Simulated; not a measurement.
All cells below were computed with PBE (plane-wave PAW, no spin polarisation, atoms fixed as given).

Problem. Which of them gave these results: no gap, pressure 1.3 GPa, largest force 0.00 eV/Å, largest positive Bader charge +0.00 e?
A.
La (420 eV, 11×11×11 mesh on the cell that ran, as a rule the primitive one, gaussian 0.1897 eV)
```cif
data_structure
_symmetry_space_group_name_H-M 'Fm-3m'
_symmetry_Int_Tables_number 225
_cell_length_a 5.2048
_cell_length_b 5.2048
_cell_length_c 5.2048
_cell_angle_alpha 90.000
_cell_angle_beta 90.000
_cell_angle_gamma 90.000
_cell_volume 141.00
loop_
_atom_site_label
_atom_site_type_symbol
_atom_site_symmetry_multiplicity
_atom_site_Wyckoff_symbol
_atom_site_fract_x
_atom_site_fract_y
_atom_site_fract_z
_atom_site_occupancy
La1 La 4 a 0.00000 0.00000 0.00000 1
```
B.
MgTePb2O6 (420 eV, 6×6×6 mesh on the cell that ran, as a rule the primitive one, gaussian 0.0104 eV)
```cif
data_structure
_symmetry_space_group_name_H-M 'Fm-3m'
_symmetry_Int_Tables_number 225
_cell_length_a 8.0472
_cell_length_b 8.0472
_cell_length_c 8.0472
_cell_angle_alpha 90.000
_cell_angle_beta 90.000
_cell_angle_gamma 90.000
_cell_volume 521.12
loop_
_atom_site_label
_atom_site_type_symbol
_atom_site_symmetry_multiplicity
_atom_site_Wyckoff_symbol
_atom_site_fract_x
_atom_site_fract_y
_atom_site_fract_z
_atom_site_occupancy
O1 O 24 e 0.26070 0.00000 0.00000 1
Pb1 Pb 8 c 0.25000 0.75000 0.75000 1
Te1 Te 4 b 0.50000 0.00000 0.00000 1
Mg1 Mg 4 a 0.00000 0.00000 0.00000 1
```
C.
Sb (420 eV, 9×9×9 mesh on the cell that ran, as a rule the primitive one, cold 0.012 eV)
```
Sb
1.0
     0.00000    2.33600    2.33600
     2.33600    0.00000    2.33600
     2.33600    2.33600    0.00000
Sb
1
Direct
  0.00000 0.00000 0.00000
```

Solution. A. The others gave MgTePb2O6: gap 2.61 eV, 2.7 GPa; Sb: no gap, 5.5 GPa.

Origins: MgTePb2O6, a database entry at a rescaled volume; Sb, a database entry at a rescaled volume; La, a known structure type with other elements, at an estimated volume. Caveats for one or more cells: no spin-orbit coupling, which can shift this gap by tenths of an eV; many states at the Fermi level without spin polarisation, so a magnetic state may lie lower; wide smearing.

Time and hardware: 3 timed runs behind this needed 2.7 to 71 s of wall time each, on one thread (processor not recorded). The program was a development build.
